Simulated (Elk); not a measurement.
**RbAu under changes of volume**

One of the cells (34.410 Å³/atom); the others are scaled copies at fixed shape and fractional positions:

```
CELL_PARAMETERS angstrom
4.09800 0.00000 0.00000
0.00000 4.09800 0.00000
0.00000 0.00000 4.09800
ATOMIC_POSITIONS crystal
Au 0.00000 0.00000 0.00000
Rb 0.50000 0.50000 0.50000
```

| Quantity | Value |
| --- | --- |
| Program | Elk 11.2.3 (patched build) |
| Functional | LDA |
| Potentials or basis | APW+lo converged |
| rgkmax | 10 |
| k mesh | 7 × 7 × 7 |
| Occupations | fermi-dirac, width 0.05 eV |
| Spin | no spin polarisation |

| volume (Å³/atom) | energy over the lowest point (meV/atom) | gap on the mesh (eV) |
| --- | --- | --- |
| 32.345 | 0.00 | 1.01 |
| 33.034 | ? | ? |
| 33.722 | 15.89 | 1.03 |
| 34.410 | 25.35 | 1.04 |
| 35.098 | 35.65 | 1.05 |
| 35.786 | 46.66 | 1.06 |
| 36.475 | 58.29 | 1.08 |

Task: What does the run at 33.034 Å³/atom give?

Result: Energy over the lowest point 7.38 meV/atom; gap on the mesh 1.01 eV.

Worked out: A Birch-Murnaghan fit of order 3 (a polynomial in V^(-2/3)) to the other rows has no minimum within the range. It gives 7.39 meV/atom at 33.034 Å³/atom, against the run's 7.38. A straight line through the other rows of the gap, of slope 0.555 eV per unit of ln V, gives 1.02 eV, against the run's 1.01.

Energies are extrapolated to zero smearing.

Caveats: spin-orbit coupling is left out, which moves the levels of the heavy elements; an odd mesh through Γ misses points on the zone boundary, where band edges often lie.

Time and hardware: 7 timed runs behind this (LDA equation of state; inputs of 2 atoms) took 40 to 48 s of wall time each (median 43 s), on 4 threads of Intel Xeon at 2.5 GHz (Skylake/Cascade Lake). Launch command: `OMP_NUM_THREADS=4 elk`. The hosts were shared with other jobs, which can slow a run.
